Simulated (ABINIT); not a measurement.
# CuPt (R-3m) in ABINIT: further runs

One crystal, CuPt, is run at these levels: PBE; tasks: single point.

Everything below comes from runs of ABINIT 10.8.3 (patched build). Logs are shortened: lines on timing, memory, paths and dates and some standing lists are left out, and cuts for length are marked. The log counts tension as positive stress, the text compression.

### Step 1. Starting point

The structure is trigonal, space group R-3m (No. 166). The conventional cell has a = 2.725 Å, b = 2.725 Å, c = 12.733 Å, α = 90.00°, β = 90.00°, γ = 120.00°. Pt (site symmetry -3m) has 6 Cu at 2.64 Å and 6 Pt at 2.72 Å as nearest neighbours. Cu (site symmetry -3m) has 6 Pt at 2.64 Å and 6 Cu at 2.72 Å as nearest neighbours.

The cell comes from a database or a generator and needn't be the stable form of this composition.

### Step 2. Single point, PBE

run.abi

```
# Pseudopotentials
pp_dirpath "./"
pseudos "Pt.upf, Cu.upf"

# Structure
acell 4.5265736354 4.5265736354 4.5265736354 Angstrom
rprim
     0.3009554423     0.1737567056     0.9376750125
    -0.3009554423     0.1737567056     0.9376750125
     0.0000000000    -0.3475134113     0.9376750125
ntypat 2
znucl 78 29
natom 2
typat 1 2
xcart
     0.0000000000     0.0000000000    12.0312862191
     0.0000000000     0.0000000000     0.0000000000

# Plane-wave basis
ecut 46.0

# k points
kptopt 1
ngkpt 11 11 11
nshiftk 1
shiftk 0.0 0.0 0.0

# Exchange and correlation
ixc 11

# Bands and occupations
nband 23
occopt 3
tsmear 0.00183747

# SCF cycle
nstep 100
tolvrs 1.0e-10

# Output
iomode 3
prtwf 0
prtden 0
prteig 0
prtebands 0
enunit 1
```

Potentials or basis: unnamed-code NC PBE.

Command:

```console
$ abinit run.abi > log 2>&1
```

run.abo:

```text
[... set-up lines left out ...]
 ETOT  1  -318.33097152217    -3.183E+02 6.985E-01 2.349E+04
 ETOT  2  -316.55929284995     1.772E+00 2.467E-01 1.006E+05
 ETOT  3  -319.78898410951    -3.230E+00 9.650E-02 9.169E+03
 ETOT  4  -320.02915731780    -2.402E-01 1.004E-01 5.705E+03
 ETOT  5  -320.14705209478    -1.179E-01 1.472E-01 2.587E+03
 ETOT  6  -320.22713800958    -8.009E-02 6.573E-03 5.777E+02
 ETOT  7  -320.24551187784    -1.837E-02 1.806E-02 1.072E+02
 ETOT  8  -320.24918311429    -3.671E-03 7.791E-03 1.392E+01
 ETOT  9  -320.24978539751    -6.023E-04 5.439E-03 1.564E+00
 ETOT 10  -320.24983929677    -5.390E-05 4.636E-03 1.064E-01
 ETOT 11  -320.24984402630    -4.730E-06 2.920E-03 1.474E-02
 ETOT 12  -320.24984476413    -7.378E-07 2.932E-03 3.610E-05
 ETOT 13  -320.24984476573    -1.601E-09 9.099E-04 8.208E-06
 ETOT 14  -320.24984476613    -3.946E-10 2.827E-03 6.834E-09
 ETOT 15  -320.24984476612     5.912E-12 5.032E-04 1.562E-10
 ETOT 16  -320.24984476612     3.411E-13 1.665E-03 7.892E-12

 At SCF step   16       vres2   =  7.89E-12 < tolvrs=  1.00E-10 =>converged.

 Cartesian components of stress tensor (hartree/bohr^3)
  sigma(1 1)= -1.90034696E-04  sigma(3 2)=  1.86316494E-12
  sigma(2 2)= -1.90034700E-04  sigma(3 1)=  0.00000000E+00
  sigma(3 3)= -1.98719452E-04  sigma(2 1)=  0.00000000E+00

--- !ResultsGS
iteration_state: {dtset: 1, }
comment   : Summary of ground state results
lattice_vectors:
- [  2.5743682,   1.4863122,   8.0208575, ]
- [ -2.5743682,   1.4863122,   8.0208575, ]
- [  0.0000000,  -2.9726243,   8.0208575, ]
lattice_lengths: [   8.55398,    8.55398,    8.55398, ]
lattice_angles: [ 35.030,  35.030,  35.030, ] # degrees, (23, 13, 12)
lattice_volume:   1.8414195E+02
convergence: {deltae:  3.411E-13, res2:  7.892E-12, residm:  1.665E-03, diffor: null, }
etotal    :  -3.20249845E+02
entropy   :   0.00000000E+00
fermie    :   4.81447575E-01
cartesian_stress_tensor: # hartree/bohr^3
- [ -1.90034696E-04,   0.00000000E+00,   0.00000000E+00, ]
- [  0.00000000E+00,  -1.90034700E-04,   1.86316494E-12, ]
- [  0.00000000E+00,   1.86316494E-12,  -1.98719452E-04, ]
pressure_GPa:   5.6762E+00
xred      :
- [  5.0000E-01,   5.0000E-01,   5.0000E-01, Pt]
- [ -3.0968E-10,  -3.0968E-10,  -4.5356E-10, Cu]
cartesian_forces: # hartree/bohr
- [ -0.00000000E+00,  -0.00000000E+00,  -0.00000000E+00, ]
- [ -0.00000000E+00,  -0.00000000E+00,  -0.00000000E+00, ]
force_length_stats: {min:   0.00000000E+00, max:   0.00000000E+00, mean:   0.00000000E+00, }
...

 Integrated electronic density in atomic spheres:
 ------------------------------------------------
 Atom  Sphere_radius  Integrated_density
    1        2.00000         14.49423256
    2        2.00000         17.33622024
================================================================================

 ----iterations are completed or convergence reached----

 Mean square residual over all n,k,spin=   70.547E-08; max=  16.647E-04
 reduced coordinates (array xred) for    2 atoms
       0.499999999690      0.499999999690      0.499999999546
      -0.000000000310     -0.000000000310     -0.000000000454
 rms dE/dt=  0.0000E+00; max dE/dt=  0.0000E+00; dE/dt below (all hartree)
    1       0.000000000000      0.000000000000      0.000000000000
    2       0.000000000000      0.000000000000      0.000000000000

 cartesian coordinates (angstrom) at end:
    1     -0.00000000000000    -0.00000000000000     6.36668248067981
    2      0.00000000000000     0.00000000022633    -0.00000000455399

 cartesian forces (hartree/bohr) at end:
    1     -0.00000000000000    -0.00000000000000    -0.00000000000000
    2     -0.00000000000000    -0.00000000000000    -0.00000000000000
 frms,max,avg= 0.0000000E+00 0.0000000E+00   0.000E+00  0.000E+00  0.000E+00 h/b

 cartesian forces (eV/Angstrom) at end:
    1     -0.00000000000000    -0.00000000000000    -0.00000000000000
    2     -0.00000000000000    -0.00000000000000    -0.00000000000000
 frms,max,avg= 0.0000000E+00 0.0000000E+00   0.000E+00  0.000E+00  0.000E+00 e/A
 length scales=  8.553984459661  8.553984459661  8.553984459661 bohr
              =  4.526573635400  4.526573635400  4.526573635400 angstroms
 Fermi (or HOMO) energy (eV) =  13.10086   Average Vxc (eV)= -13.89724
 Eigenvalues (   eV  ) for nkpt= 146  k points:
 kpt#   1, nband= 23, wtk=  0.00075, kpt=  0.0000  0.0000  0.0000 (reduced coord)
 -98.92784  -85.12153  -56.35062  -56.26939  -56.26939  -39.19599  -39.13394  -39.13394
   3.54468    7.01161    9.56475    9.56475   10.41679   10.41679   10.60857   11.47183
  11.47183   12.87041   12.87041   13.11873   19.10658   28.56566   31.74605
 prteigrs : prtvol=0 or 1, do not print more k-points.

--- !EnergyTerms
iteration_state     : {dtset: 1, }
comment             : Components of total free energy in Hartree
kinetic             :  1.24561617891682E+02
hartree             :  7.83248999107759E+01
xc                  : -4.71361769736210E+01
Ewald energy        : -2.18918313750822E+02
psp_core            :  9.68599814175511E+00
local_psp           : -2.41147344382820E+02
non_local_psp       : -2.56201803536565E+01
internal            : -3.20249499516706E+02
'-kT*entropy'       : -3.45249415165439E-04
total_energy        : -3.20249844766121E+02
total_energy_eV     : -8.71444222114638E+03
band_energy         : -2.67724290444444E+01
...

 Cartesian components of stress tensor (hartree/bohr^3)
  sigma(1 1)= -1.90034696E-04  sigma(3 2)=  1.86316494E-12
  sigma(2 2)= -1.90034700E-04  sigma(3 1)=  0.00000000E+00
  sigma(3 3)= -1.98719452E-04  sigma(2 1)=  0.00000000E+00

-Cartesian components of stress tensor (GPa)         [Pressure=  5.6762E+00 GPa]
- sigma(1 1)= -5.59101377E+00  sigma(3 2)=  5.48162049E-08
- sigma(2 2)= -5.59101390E+00  sigma(3 1)=  0.00000000E+00
- sigma(3 3)= -5.84652814E+00  sigma(2 1)=  0.00000000E+00

== END DATASET(S) ==============================================================
================================================================================

 -outvars: echo values of variables after computation  --------
            acell      8.5539844597E+00  8.5539844597E+00  8.5539844597E+00 Bohr
           etotal     -3.2024984477E+02
            fcart     -0.0000000000E+00 -0.0000000000E+00 -0.0000000000E+00
                      -0.0000000000E+00 -0.0000000000E+00 -0.0000000000E+00
            rprim      3.0095544230E-01  1.7375670560E-01  9.3767501250E-01
                      -3.0095544230E-01  1.7375670560E-01  9.3767501250E-01
                       0.0000000000E+00 -3.4751341130E-01  9.3767501250E-01
           strten     -1.9003469554E-04 -1.9003469997E-04 -1.9871945237E-04
                       1.8631649362E-12  0.0000000000E+00  0.0000000000E+00
           xangst     -2.1780519253E-17 -2.6253540519E-16  6.3666824807E+00
                       2.4555188128E-26  2.2632860146E-10 -4.5539914863E-09
             xred      4.9999999969E-01  4.9999999969E-01  4.9999999955E-01
                      -3.0968265915E-10 -3.0968265915E-10 -4.5356194726E-10
 Calculation completed.
```

Run time: 13 min. Hardware: 1 thread of Arm Neoverse V2, shared host; peak memory 0.24 GiB.

What came out:

```
Free energy                                           : -8714.4422 eV
Pressure                                              : 5.7 GPa
Band gap on the k mesh                                : none (metal or under the smearing width)
Valence electrons inside the program's atomic spheres : Pt 14.49; Cu 17.34
```

Stress tensor (GPa, compression positive):
```
5.59 0.00 0.00
0.00 5.59 0.00
0.00 0.00 5.85
```

### Step 3. Single point, PBE

Changes to run.abi since step 2:

```diff
@@ -2,3 +2,3 @@
 pp_dirpath "./"
-pseudos "Pt.upf, Cu.upf"
+pseudos "78_Pt_18_2.2_2.4_pbe_n_v1.0.psp8, 29_Cu_19_1.7_1.9_pbe_n_v1.0.psp8"
 
@@ -19,3 +19,3 @@
 # Plane-wave basis
-ecut 46.0
+ecut 37.0
```

Potentials or basis: SPMS NC PBE v1.0.

Command:

```console
$ abinit run.abi > log 2>&1
```

It took 7.5 min on 1 thread of Arm Neoverse V2, shared host; peak memory 0.19 GiB.

Results (log left out):

```
Free energy                                           : -8487.1963 eV
Pressure                                              : 5.5 GPa
Band gap on the k mesh                                : none (metal or under the smearing width)
Valence electrons inside the program's atomic spheres : Pt 14.49; Cu 17.32
```

Stress tensor (GPa, compression positive):
```
5.32 0.00 0.00
0.00 5.32 0.00
0.00 0.00 5.77
```

Levels at points of the mesh, in eV from the Fermi level:
```
           k point  band 16  band 17  band 18  band 19  band 20  band 21  band 22  band 23
(0.00, 0.00, 0.00)    -1.60    -1.60    -0.22    -0.22    -0.03     5.98    15.46    18.61
```

Spin-orbit coupling is left out, which matters for the levels of Pt.

### Step 4. Single point, PBE

Changes to run.abi since step 3:

```diff
@@ -2,3 +2,3 @@
 pp_dirpath "./"
-pseudos "78_Pt_18_2.2_2.4_pbe_n_v1.0.psp8, 29_Cu_19_1.7_1.9_pbe_n_v1.0.psp8"
+pseudos "Pt.GGA_PBE-JTH.xml, Cu.GGA_PBE-JTH.xml"
 
@@ -19,3 +19,5 @@
 # Plane-wave basis
-ecut 37.0
+ecut 26.0
+pawecutdg 48.0
+pawxcdev 0
 
@@ -31,3 +33,3 @@
 # Bands and occupations
-nband 23
+nband 19
 occopt 3
@@ -37,3 +39,3 @@
 nstep 100
-tolvrs 1.0e-10
+tolvrs 1.0e-9
```

Potentials or basis: JTH PAW PBE v2.0.

Command:

```console
$ abinit run.abi > log 2>&1
```

Wall time 4.5 min (1 thread of Arm Neoverse V2, shared host); peak memory 0.26 GiB.

It converged, with:

- Free energy: -6122.4832 eV
- Pressure: 5.9 GPa
- Band gap on the k mesh: none (metal or under the smearing width)
- Valence electrons inside the program's atomic spheres: Pt 8.69; Cu 17.34

Stress tensor (GPa, compression positive):
```
5.94 0.00 0.00
0.00 5.94 0.00
0.00 0.00 5.79
```

Levels at points of the mesh, in eV from the Fermi level:
```
           k point  band 12  band 13  band 14  band 15  band 16  band 17  band 18  band 19
(0.00, 0.00, 0.00)    -1.62    -1.62    -0.23    -0.23     0.03     6.01    16.20    18.96
```

Spin-orbit coupling is left out, which matters for the levels of Pt.

### Step 5. Overview

| potentials or basis | cutoff (eV) | fine-grid cutoff | gap on the mesh (eV) | pressure (GPa) |
| --- | --- | --- | --- | --- |
| unnamed-code NC PBE | 1252 | - | none | 5.7 |
| SPMS NC PBE v1.0 | 1007 | - | none | 5.5 |
| JTH PAW PBE v2.0 | 707 | 1306.15 eV | none | 5.9 |

Alike in all rows: task single point; level PBE; no spin polarisation; cell as given; k mesh 11 × 11 × 11; smearing fermi-dirac 0.05 eV.

Total energies depend on the potentials used, so only differences within one code and one set of settings carry meaning.
